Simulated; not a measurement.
# What moves the field gradients of K₃NaS₂O₈?

Cell of run 1: a computed structure from the Materials Project (it need not be an observed phase), atoms as given.

Space group P-3m1 (No. 164); a = 5.7654, c = 7.4123 Å, γ = 120.00°.

```csv
site,Wyckoff,site symmetry,x,y,z
K1,2d,3m.,0.3333,0.6667,0.1763
K2,1b,-3m.,0.0000,0.0000,0.5000
Na,1a,-3m.,0.0000,0.0000,0.0000
S,2d,3m.,0.6667,0.3333,0.2683
O7,6i,.m.,0.1924,0.8076,0.8028
O13,2d,3m.,0.6667,0.3333,0.4670
```

One atom of each set is listed.

Relaxed positions (PBE, cell held):

K1 (0.3333, 0.6667, 0.1795)
K2 (0.0000, 0.0000, 0.5000)
Na (0.0000, 0.0000, 0.0000)
S (0.6667, 0.3333, 0.2669)
O7 (0.1920, 0.8080, 0.8043)
O13 (0.6667, 0.3333, 0.4661)

All runs are DFT with the program (plane waves and PAW, scalar-relativistic unless spin–orbit coupling is named, Γ-centred meshes, Fermi–Dirac smearing where given) in this cell.

Run 1: PBE, gradients read without the response of the cores, atoms as given; 420 eV, 5×5×3 k-points, smearing 0.02 eV.
Run 2: PBE, gradients read without the response of the cores, atoms relaxed; 420 eV, 5×5×3 k-points, smearing 0.02 eV.
Run 3: r2SCAN, gradients read without the response of the cores, at the relaxed atoms; 500 eV, 5×5×3 k-points, smearing 0.02 eV.
Run 4: LDA, gradients read without the response of the cores, at the relaxed atoms; 420 eV, 5×5×3 k-points, smearing 0.02 eV; the PAW files are those made for PBE.

```tsv
run	K1 V_zz (η)	K2 V_zz (η)	S V_zz (η)	O7 V_zz (η)	O13 V_zz (η)
1	0.23 (0.00)	-0.86 (0.00)	-1.40 (0.00)	13.88 (0.01)	13.57 (0.00)
2	0.23 (0.00)	-0.87 (0.00)	-1.33 (0.00)	14.01 (0.01)	13.70 (0.00)
3	0.25 (0.00)	-1.01 (0.00)	-1.42 (0.00)	14.54 (0.01)	14.16 (0.00)
4	?	?	?	?	?
```

V_zz in 10²¹ V/m²; 5 of the 6 sets of like atoms are followed.

Task: Estimate the row of run 4.

Result: K1: 0.24 (0.00); K2: -0.81 (0.00); S: -1.32 (0.00); O7: 13.56 (0.02); O13: 13.27 (0.00). It lies nearest to run 1, from whose tensors on these sites it differs by 0.32 at most (largest principal value of the difference, on O7). Taken one at a time, the functional (between the two that differ most) moves the tensors on these sites by up to 0.98 (largest principal value of the change, on O7), the positions of the atoms (as given or relaxed) by 0.13 (O7).

In runs 3, 4 the atoms aren't at the calculated equilibrium (largest force 0.72, 0.62 eV/Å). The cell isn't the equilibrium one in run 4 (calculated pressure -6 GPa), and the entry's cell may itself be off.

Run times: 4 timed runs behind this (inputs of 14 atoms) took 6.1 to 18 s of wall time each, on one thread of AMD EPYC 9R14 (Zen 4). Launch command: `dft run input.yaml --threads 1 --pin off --max-ram 3072MiB --backend cpu --events-out ev --progress --plain --runs-dir out`. The hosts were shared, so the times are rough. The program was a development build.
